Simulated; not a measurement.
# Cr (P6_3/mmc): further runs

One crystal, Cr, is run at these levels: PBEsol, RPBE, revPBE; tasks: relaxation of cell and atoms.

All numbers are computed with an electronic-structure code; they aren't measurements. Logs are shortened: lines on timing, memory, paths and dates and some standing lists are left out, and cuts for length are marked.

## 1. The structure

It takes space group P6_3/mmc (No. 194, hexagonal). Conventional cell: a = 2.714 Å, b = 2.714 Å, c = 4.410 Å, α = 90.00°, β = 90.00°, γ = 120.00°. Cr (site symmetry -6m2) has 12 Cr at 2.71 Å as nearest neighbours.

This isn't the form of Cr at room conditions, which is bcc.

## 2. Relaxation of cell and atoms, PBEsol, collinear spin, ferromagnetic start

The input, input.yaml:

```yaml
crystal:
  lattice:
    - [2.714, 0.0, 0.0]
    - [-1.357, 2.3503929459, 0.0]
    - [0.0, 0.0, 4.41]
  atoms:
    - { symbol: Cr, position: [0.6666666667, 0.3333333333, 0.75], spin: 3.0 }
    - { symbol: Cr, position: [0.3333333333, 0.6666666667, 0.25], spin: 3.0 }
hamiltonian:
  xc: pbesol
  pseudopotentials: { kind: paw }
magnetization:
  spin_polarized: true
kpoints:
  mp_grid: { grid: [8, 8, 5] }
scf:
  occupations: { method: fermi_dirac, width: 0.05 }
output:
  forces: true
  stress: true
  eigenvalues: true
  write_density: true
  write_potential: true
  elf: true
  volumetric_format: npy
relax:
  f_tol: 0.01
  max_steps: 40
  cell: { stress_tol: 0.05 }
```

Potentials or basis: built-in PAW.

Started as:

```
$ dft run input.yaml --threads 2 --pin off --max-ram 5632MiB --backend cpu --events-out ev --progress --plain --runs-dir out
```

Standard output:

```text
Warning: RAYON_NUM_THREADS=2 ignored (pool sized by the plan → 2); use --threads N
Engine: dft, aarch64-unknown-linux-gnu
Pseudopotentials: kind: paw
Pseudopotential: Cr, paw, valence charge 14, recommended cutoff 420 eV (normal), Cr.paw
Functional definition: PBEsol
  exchange = pbesol_x
  correlation = pbesol_c
Crystal: 2 atoms, lattice volume = 28.131 Å³
Basis set: ecut = 420 eV, 549 PW (Γ), exchange–correlation on 40×40×60 points (8 copies of the dense FFT grid, shifted against one another)
Bands: 21, of which v1, the nominal top of the filled ones, is band 14 counted from 1 (13 counted from 0)
Symmetry: 24 space group operations
Space group: P63/mmc (ITA 194), of the structure as read, at distance tolerance 3.0e-5 Å
Magnetic group: BNS 194.263 (UNI 1493), of the structure as read, at distance tolerance 3.0e-5 Å
k-points: 30 of 320
Non-local potential: Cr, projectors of the file, l = 0: 3, l = 1: 2, l = 2: 3, l = 3: 1
PAW form: soft (Blöchl's): semilocal exchange-correlation on the pseudo side does not see the compensation charge
PAW frozen core: Cr, regenerated for the run's functional, and the local potential with it (the file was generated under x = pbe(κ = 0.804, μ = 0.2195149727645171), c = pbe(β = 0.06672455060314922))
PAW one-centre angular grid: Cr, 590 points (default); XC on 64 Gauss nodes
Initial density: superposition of atomic densities (chi_scale 0.1, normalization cell)
Starting moments: Σ|m| = 6 μB on 2 of 2 sites
Initial wavefunctions: pseudopotential atomic-orbital guess
Functional: x = pbesol(κ = 0.804, μ = 0.12345679012345678), c = pbesol(β = 0.046)
SCF iter   1: F=—  HF=-6698.491075 eV  |F-HF|=—  |Δ(HF+E_count)|=         —  Δρ=1.55e-1 (↑1.55e-1 ↓5.22e-2)  dr2=9.23e0  dr2_m=1.10e0  M=4.224 μB ∫|m|=4.224 μB  β_m=0.30  ethr=3.10e-3  ⟨swp⟩=3.7  Hψ=4403  notcnv=0
Mixer restart at iter 1: flushing history
preconditioner: auto → none  [metal: Δε(μ)=0.006 eV  Ē_g=6.141 eV  σ=0.050 eV  W_gap=0.03  n_scr=8 (ndim 8)  ℏωp=24.3 eV  f_vac=0.000  D(μ)=1.65/eV (n_scr^D=22)  sad-step TF]
SCF iter   2: F=—  HF=-6696.934961 eV  |F-HF|=—  |Δ(HF+E_count)|=    1.56e0  Δρ=8.51e-2 (↑8.51e-2 ↓3.33e-2)  dr2=2.88e0  dr2_m=4.04e-1  M=4.188 μB ∫|m|=4.189 μB  β_m=0.47  ethr=3.10e-3  ⟨swp⟩=2.0  Hψ=2795  notcnv=0  defer=40
SCF iter   3: F=—  HF=-6696.545179 eV  |F-HF|=—  |Δ(HF+E_count)|=   3.90e-1  Δρ=1.73e-2 (↑1.73e-2 ↓1.67e-2)  dr2=6.36e-2  dr2_m=4.74e-2  M=3.994 μB ∫|m|=3.996 μB  β_m=0.69  ethr=3.10e-3  ⟨swp⟩=2.6  Hψ=2466  notcnv=0  defer=40
SCF iter   4: F=—  HF=-6697.175146 eV  |F-HF|=—  |Δ(HF+E_count)|=         —  Δρ=8.43e-2 (↑8.43e-2 ↓7.06e-2)  dr2=5.47e-2  dr2_m=1.54e0  M=2.060 μB ∫|m|=2.064 μB  β_m=1.00  ethr=2.27e-4  ⟨swp⟩=2.0  Hψ=2810  notcnv=0  defer=41
Mixer restart at iter 4: flushing history
SCF iter   5: F=—  HF=-6696.907129 eV  |F-HF|=—  |Δ(HF+E_count)|=   2.68e-1  Δρ=2.12e-2 (↑2.12e-2 ↓1.65e-2)  dr2=2.97e-1  dr2_m=1.76e-3  M=2.086 μB ∫|m|=2.088 μB  β_m=0.69  ethr=1.79e-4  ⟨swp⟩=2.6  Hψ=2701  notcnv=0  defer=41
SCF iter   6: F=—  HF=-6696.969293 eV  |F-HF|=—  |Δ(HF+E_count)|=   6.22e-2  Δρ=3.87e-2 (↑3.87e-2 ↓9.48e-3)  dr2=4.23e-1  dr2_m=7.39e-2  M=1.723 μB ∫|m|=1.725 μB  β_m=0.39  ethr=1.79e-4  ⟨swp⟩=2.9  Hψ=3180  notcnv=0  defer=27
SCF iter   7: F=—  HF=-6696.828880 eV  |F-HF|=—  |Δ(HF+E_count)|=   1.40e-1  Δρ=1.21e-2 (↑1.21e-2 ↓3.13e-3)  dr2=2.26e-2  dr2_m=1.32e-2  M=1.861 μB ∫|m|=1.863 μB  β_m=0.75  ethr=1.79e-4  ⟨swp⟩=2.1  Hψ=2709  notcnv=0  defer=36
SCF iter   8: F=—  HF=-6696.819818 eV  |F-HF|=—  |Δ(HF+E_count)|=   9.06e-3  Δρ=1.28e-3 (↑8.68e-4 ↓1.28e-3)  dr2=8.71e-5  dr2_m=2.74e-4  M=1.840 μB ∫|m|=1.841 μB  β_m=0.64  ethr=8.06e-5  ⟨swp⟩=2.5  Hψ=2425  notcnv=0  defer=37
SCF iter   9: F=—  HF=-6696.819760 eV  |F-HF|=—  |Δ(HF+E_count)|=   5.81e-5  Δρ=2.19e-4 (↑2.19e-4 ↓1.89e-4)  dr2=3.70e-6  dr2_m=9.02e-6  M=1.820 μB ∫|m|=1.821 μB  β_m=0.82  ethr=3.11e-7  ⟨swp⟩=2.5  Hψ=2081  notcnv=0  defer=37
SCF iter  10: F=—  HF=-6696.819758 eV  |F-HF|=—  |Δ(HF+E_count)|=   2.01e-6  Δρ=1.18e-4 (↑1.04e-4 ↓1.18e-4)  dr2=2.33e-7  dr2_m=3.10e-6  M=1.821 μB ∫|m|=1.822 μB  β_m=0.80  ethr=1.32e-8  ⟨swp⟩=2.1  Hψ=2048  notcnv=0  defer=37
SCF iter  11: F=—  HF=-6696.819758 eV  |F-HF|=—  |Δ(HF+E_count)|=   1.81e-7  Δρ=1.67e-5 (↑1.67e-5 ↓1.39e-5)  dr2=1.56e-8  dr2_m=5.63e-8  M=1.823 μB ∫|m|=1.824 μB  β_m=0.90  ethr=8.31e-10  ⟨swp⟩=2.1  Hψ=2059  notcnv=0  defer=37
SCF iter  12: F=—  HF=-6696.819758 eV  |F-HF|=—  |Δ(HF+E_count)|=   9.94e-9  Δρ=2.35e-6 (↑1.83e-6 ↓2.35e-6)  dr2=9.88e-11  dr2_m=1.09e-9  M=1.823 μB ∫|m|=1.824 μB  β_m=0.95  ethr=5.58e-11  ⟨swp⟩=2.4  Hψ=2057  notcnv=0  defer=37
SCF iter  13: F=-6696.819758 eV  HF=-6696.819758 eV  |F-HF|=1.00e-11  |Δ(HF+E_count)|=  1.16e-10  Δρ=4.03e-7 (↑4.03e-7 ↓2.05e-7)  dr2=1.80e-11  dr2_m=2.01e-11  M=1.823 μB ∫|m|=1.824 μB  ethr=1.00e-12  ⟨swp⟩=5.4  Hψ=5580  notcnv=0
SCF 1 converged in 13 iterations: F = -6696.819758 eV  dr2 = 1.80e-11
relax step   1: F+E_penalty+E_count = -6696.81975812 eV  Δ(F+E_penalty+E_count) = +0.000e0 eV  max|allowed force component| = 6.939e-17 eV/Å  Δτ_max = 0.0000 Å  P = -31.713 GPa  Ω = 28.131 Å³  (13 SCF iters, dr2 threshold 1.00e-7 eV, accepted)
Crystal: 2 atoms, lattice volume = 24.424 Å³
[... 121 lines left out ...]
SCF iter   6: F=—  HF=-6697.556319 eV  |F-HF|=—  |Δ(HF+E_count)|=   9.31e-7  Δρ=3.00e-6 (↑3.00e-6 ↓2.97e-6)  dr2=6.83e-9  dr2_m=6.44e-14  M=-0.000 μB ∫|m|=0.000 μB  β_m=0.90  ethr=4.71e-10  ⟨swp⟩=2.1  Hψ=2055  notcnv=0
SCF iter   7: F=—  HF=-6697.556319 eV  |F-HF|=—  |Δ(HF+E_count)|=   3.49e-8  Δρ=3.83e-7 (↑3.83e-7 ↓3.77e-7)  dr2=1.06e-10  dr2_m=2.85e-15  M=-0.000 μB ∫|m|=0.000 μB  β_m=0.95  ethr=2.44e-11  ⟨swp⟩=2.0  Hψ=2063  notcnv=0
SCF iter   8: F=—  HF=-6697.556319 eV  |F-HF|=—  |Δ(HF+E_count)|=  4.35e-10  Δρ=4.74e-8 (↑4.34e-8 ↓4.74e-8)  dr2=1.55e-12  dr2_m=1.18e-15  M=-0.000 μB ∫|m|=0.000 μB  β_m=0.94  ethr=1.00e-12  ⟨swp⟩=2.9  Hψ=2242  notcnv=0
SCF iter   9: F=-6697.556319 eV  HF=-6697.556319 eV  |F-HF|=9.09e-13  |Δ(HF+E_count)|=  7.28e-12  Δρ=1.29e-8 (↑1.20e-8 ↓1.29e-8)  dr2=1.11e-13  dr2_m=5.58e-17  M=-0.000 μB ∫|m|=0.000 μB  ethr=1.00e-12  ⟨swp⟩=3.0  Hψ=3964  notcnv=0
the starting moments were not kept: the SCF closed with an absolute magnetisation of 3.2e-8 μB, where they sum to 6 μB in size (2 sites). That is at most 0.1 of that sum. Measured as dr2_m measures the in/out step, that magnetisation stands 4.6e-16 eV from none, at or under the dr2_threshold of 2.0e-11 eV: it is no larger than a step whose dr2_m would equal this threshold.
SCF 8 converged in 9 iterations: F = -6697.556319 eV  dr2 = 1.11e-13
relax step   8: F+E_penalty+E_count = -6697.55631906 eV  Δ(F+E_penalty+E_count) = +1.830e-3 eV  max|allowed force component| = 4.626e-18 eV/Å  Δτ_max = 0.0000 Å  P = +0.002 GPa  Ω = 22.929 Å³  stress off target by 2.96e-3 GPa  SCF on the basis re-selected at this cell (its energy is not comparable with the rows above)  (9 SCF iters)
basis re-selected at this cell: Δ(F+E_penalty+E_count) = +1.830e-3 eV, ΔP = -0.001 GPa vs the last step (what re-selecting the basis moved, of the pressure what is left beyond the Pulay correction that the steps carried, after the strain that the cell walked since its last selection, with what the two solves' SCF thresholds leave and, on support functions, any second-order correction that the steps lacked; it is no measure of the basis error at this ecutwfc). The dense FFT grid was sized anew with the basis: this SCF ran on 18×18×30 points, the steps before it on 20×20×30, so part of this shift can come from that change (see relax.cell in the input reference). This SCF's stress stands 2.96e-3 GPa from its target on what of the cell is left free (relax.cell.stress_tol is 5.00e-2 GPa) and its largest allowed force component is 4.63e-18 eV/Å (relax.f_tol is 1.00e-2 eV/Å): within both
SCF converged after 9 iterations
Magnetization: -0.0000 μB (14.0000 up, 14.0000 down)
Absolute magnetization: 0.0000 μB (∫|ρ↑−ρ↓|, with the PAW one-centre terms)
Spin contamination: 0.0000 ħ² per cell (⟨S²⟩ above its minimum at these occupations)
Per-site moments (μB) at R_I (Å): [(-1.4197176166982487e-8, 1.0122425846219905), (-1.4197176319281363e-8, 1.0122425846219905)]
Free energy (F): -6697.556319 eV
Harris-Foulkes:  -6697.556319 eV  (|F-HF|=9.09e-13)
Internal energy: -6697.527623 eV  (E = F + TS)
E sigma→0 (E₀):  -6697.541971 eV
Entropy (-TS):   -0.028696 eV (-14.348 meV/atom)
Fermi energy:    19.351429 eV
--- Per-component energies (eV) ---
  E_band       = -281.342281
  E_kinetic    = 689.316933
  E_local      = -2353.784720  (includes V_loc(G=0)·N_el)
  E_nonlocal   = 161.981592
  E_hartree    = 1028.968896
  E_xc         = -278.601266
  E_vxc        = -357.011093  (∫ρ·V_xc dr)
  E_paw        = -2335.377952  (= ΣΔE_a)
  E_vpaw       = -479.783498  (= ΣTr[D̂ρ^β])
  E_aug_tail   = 0.000693  (compensation charges beyond the density's cutoff)
  E_ewald      = -3610.351798
  E_core_change = 0.319999  (= ΣΔE_core)
  E_smearing   = -0.028696  (= −TS)
  E_closure    = 0.000000  (closes the sum)
  Σ components = -6697.556319   (vs F -6697.556319, Δ=0.00e0)
--- Forces (eV/Å), atoms counted from 1 ---
  atom   1  Cr    -0.00000000     0.00000000     0.00000000
  atom   2  Cr     0.00000000    -0.00000000     0.00000000
  max |Σ_I F_I| component: 0.00e0 eV/Å
--- Stress (GPa, compression-positive) ---
        0.002959       0.000000       0.000000
        0.000000       0.002959       0.000000
        0.000000       0.000000      -0.000714
  P = ⅓ Tr σ = 0.0017 GPa (0.017 kbar)
--- Band table (eV; the first three rows and the last of 60) ---
  k-point 0 ↑: bands = ["-51.9944", "-51.8529", "-23.8150", "-23.0455", "-22.8459", "-22.8459", "-22.7736", "-22.7736", "11.5421", "15.0716", "18.0155", "18.9407", "18.9407", "19.0273", "19.2938", "19.2938", "20.4337", "20.4337", "21.6201", "21.6201", "27.7970"]
  k-point 1 ↑: bands = ["-51.9810", "-51.8666", "-23.7436", "-23.1212", "-22.8390", "-22.8390", "-22.7805", "-22.7805", "11.9063", "14.9123", "17.9008", "18.3817", "18.9122", "18.9122", "19.2100", "19.2100", "20.6166", "20.6166", "21.5673", "21.5673", "29.0996"]
  k-point 2 ↑: bands = ["-51.9459", "-51.9022", "-23.5547", "-23.3170", "-22.8210", "-22.8210", "-22.7986", "-22.7986", "12.9013", "14.1478", "17.6649", "17.6650", "18.9198", "18.9198", "19.0391", "19.0391", "21.0084", "21.0084", "21.3677", "21.3677", "31.9800"]
  k-point 29 ↓: bands = ["-51.7145", "-51.7087", "-23.6718", "-23.6463", "-23.4075", "-23.3606", "-23.1628", "-23.1372", "16.1883", "16.5396", "17.1760", "17.4977", "17.9063", "18.3857", "19.7368", "20.0733", "21.5457", "21.7718", "26.6002", "26.9897", "29.8785"]
--- Relaxed structure (7 steps of the walk, 7 accepted, 1 SCFs on fresh bases) ---
  F+E_penalty+E_count = -6697.55631906 eV   max|allowed force component| = 4.626e-18 eV/Å   (the final SCF, on the basis selected at the relaxed cell)
  cell:  # Å, volume = 22.9286 Å³
    - [2.4539214172654313, 0.0, 0.0]
    - [-1.2269607086327157, 2.125158286242577, 0.0]
    - [0.0, 0.0, 4.396678191786324]
  atoms:
    - { symbol: Cr, position: [0.6666666666666667, 0.33333333333333337, 0.7500000000000001] }
    - { symbol: Cr, position: [0.33333333333333337, 0.6666666666666667, 0.25] }
```

Run time: 15 s. Hardware: 2 threads of Arm Neoverse V1, shared host; peak memory 0.3 GiB.

What came out:

| Quantity | Value |
| --- | --- |
| Free energy | -6697.5563 eV |
| Relaxed volume | 11.46 Å³/atom |
| Relaxed cell | a = 2.454 Å, b = 2.454 Å, c = 4.397 Å, α = 90.00°, β = 90.00°, γ = 120.00° |
| Space group after relaxing (to 0.05 Å) | P6_3/mmc (No. 194) |
| Energy gained by relaxing | 368.3 meV/atom |
| Ionic steps | 8 |
| Pressure after relaxing | 0.0 GPa |
| Band gap on the k mesh | none (metal or under the smearing width) |
| Net moment | 0.00 μB per cell |
| Absolute moment | 0.00 μB per cell |

Step by step:
| step | energy change (eV) | largest force (eV/Å) | volume (Å³) |
| --- | --- | --- | --- |
| 1 | 0.0000 | 0.0000 | 28.13 |
| 2 | -0.5838 | 0.0000 | 24.42 |
| 3 | -0.6952 | 0.0000 | 22.03 |
| 4 | -0.7302 | 0.0000 | 22.71 |
| 5 | -0.7377 | 0.0000 | 22.98 |
| 6 | -0.7384 | 0.0000 | 22.93 |
| 7 | -0.7384 | 0.0000 | 22.93 |
| 8 | -0.7366 | 0.0000 | 22.93 |

Final structure:
```
Cr
1.0
     2.45392    0.00000    0.00000
    -1.22696    2.12516    0.00000
     0.00000    0.00000    4.39668
Cr
2
Direct
  0.66667 0.33333 0.75000
  0.33333 0.66667 0.25000
```

Caveat: the volume moved by over 15 %; the starting moments collapsed, and a magnetic state may lie lower; the plane-wave basis is chosen anew once the cell has moved, so the energies of steps on either side of that aren't comparable; the PAW data sets come from PBE, with cores solved anew for the run's functional, which leaves a small shift of forces and pressure; the starting moments weren't kept.

(Continued in part 2 of 2.)
